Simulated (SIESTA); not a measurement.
Runs of SIESTA 5.4.2 on GeI2. The cell holds a slab with vacuum, 6 atoms: a = 4.130 Å, b = 4.130 Å, c = 25.185 Å, α = 90.00°, β = 90.00°, γ = 120.00°. 

```csv
level,potentials or basis,gap on the mesh (eV),largest force (eV/Å)
PW91,"PseudoDojo 0.4 standard (PBE files), DZP (energy shift 0.003 Ry; two zetas on semicore shells)",(a),0.83
revPBE,"PseudoDojo 0.4 standard (PBE files), DZP (energy shift 0.003 Ry; two zetas on semicore shells)",2.13,0.95
LDA,"PseudoDojo 0.4 standard (LDA files), DZP (energy shift 0.003 Ry; two zetas on semicore shells)",2.00,(b)
BLYP,"PseudoDojo 0.4 standard (PBE files), DZP (energy shift 0.003 Ry; two zetas on semicore shells)",2.16,1.20
RPBE,"PseudoDojo 0.4 standard (PBE files), DZP (energy shift 0.003 Ry; two zetas on semicore shells)",2.14,(c)
```

Alike in all rows: task band structure; no spin polarisation; cell as given; k mesh 8 × 8 × 1; smearing fermi-dirac 0.05 eV; grid cutoff 800 Ry; energy shift 0.003 Ry.

Q: Fill in the values left out.

A: (a) 2.08; (b) 0.48; (c) 0.99.

Caveats: spin-orbit coupling is left out, which moves the levels of the heavy elements; the cell's inner coordinates are idealised or old, which leaves forces on the atoms; the basis of atomic orbitals isn't converged, which shifts pressures, moduli and gaps; the potentials were made for another functional, which shifts forces and pressure (some runs).

A k mesh can miss the band edges, and the runs leave out spin-orbit coupling on Ge, I.

Runs at the PBE level aren't shown here.

Wall time of the runs with 6 atoms in the input: LDA band structure, 39 s; BLYP band structure, 46 s; revPBE band structure, 48 s; PW91 band structure, 51 s; RPBE band structure, 53 s. They ran on one thread of AMD EPYC 9R45 (Zen 5). Launch command of the longest: `siesta GeI2.fdf > GeI2.out 2>&1`. This isn't a like-for-like benchmark. The hosts were shared with other jobs.
